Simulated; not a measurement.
# AlHO₂: a ladder of calculations

Cell of run 1: a COD entry, taken as it stands.

Space group Pnma (No. 62); a = 9.3900, b = 2.8330, c = 4.3740 Å.

```csv
site,Wyckoff,site symmetry,x,y,z
Al,4c,.m.,0.8558,0.2500,0.0452
H,4c,.m.,0.1000,0.2500,0.4000
O9,4c,.m.,0.1994,0.2500,0.7104
O13,4c,.m.,0.0536,0.2500,0.1990
```

One atom of each set is listed.

Relaxed positions (PBE, cell held):

Al (0.8575, 0.2500, 0.0500)
H (0.0934, 0.2500, 0.4157)
O9 (0.1962, 0.2500, 0.7000)
O13 (0.0552, 0.2500, 0.1979)

All runs are DFT with the program (plane waves and PAW, scalar-relativistic unless spin–orbit coupling is named, Γ-centred meshes, Fermi–Dirac smearing where given) in this cell.

Run 1: PBE, atoms as given; 420 eV, 3×8×6 k-points, smearing 0.02 eV.
Run 2: PBE, atoms relaxed; 420 eV, 3×8×6 k-points, smearing 0.02 eV.
Run 3: r2SCAN, at the relaxed atoms; 500 eV, 3×8×6 k-points, smearing 0.02 eV.

| run | Al V_zz (η) | H V_zz (η) | O9 V_zz (η) | O13 V_zz (η) |
| --- | --- | --- | --- | --- |
| 1 | 0.86 (0.59) | 3.21 (0.03) | -3.19 (0.42) | 8.09 (0.09) |

The results of the other runs, out of order. V_zz in 10²¹ V/m².

```tsv
result	Al V_zz (η)	H V_zz (η)	O9 V_zz (η)	O13 V_zz (η)
A	0.70 (0.71)	2.27 (0.02)	-2.71 (0.57)	7.64 (0.13)
B	0.68 (0.69)	2.16 (0.03)	-2.66 (0.56)	7.94 (0.12)
```

(1) Which result belongs to which run?

Results:

(1) A is run 2, B is run 3. Taken one at a time, the positions of the atoms (as given or relaxed) move the tensors on these sites by up to 1.80 (largest principal value of the change, on O13), the functional (r2SCAN with its higher cutoff) by 0.31 (O13).

With these PAW files V_zz is typically within 2 to 3 % of all-electron values, but misses above 10 % occur on Al. In runs 1, 3 the atoms aren't at the calculated equilibrium (largest force 1.2, 0.36 eV/Å). The cell isn't the equilibrium one in runs 1, 2 (calculated pressure 10, 7 GPa), and the entry's cell may itself be off.

Run times: 3 timed runs behind this (inputs of 16 atoms) took 15 to 53 s of wall time each, on one thread of Arm Neoverse V2. Launch command: `dft run input.yaml --threads 1 --pin off --max-ram 2560MiB --backend cpu --events-out ev --progress --plain --runs-dir out`. The hosts were shared with other jobs. The program was a development build.
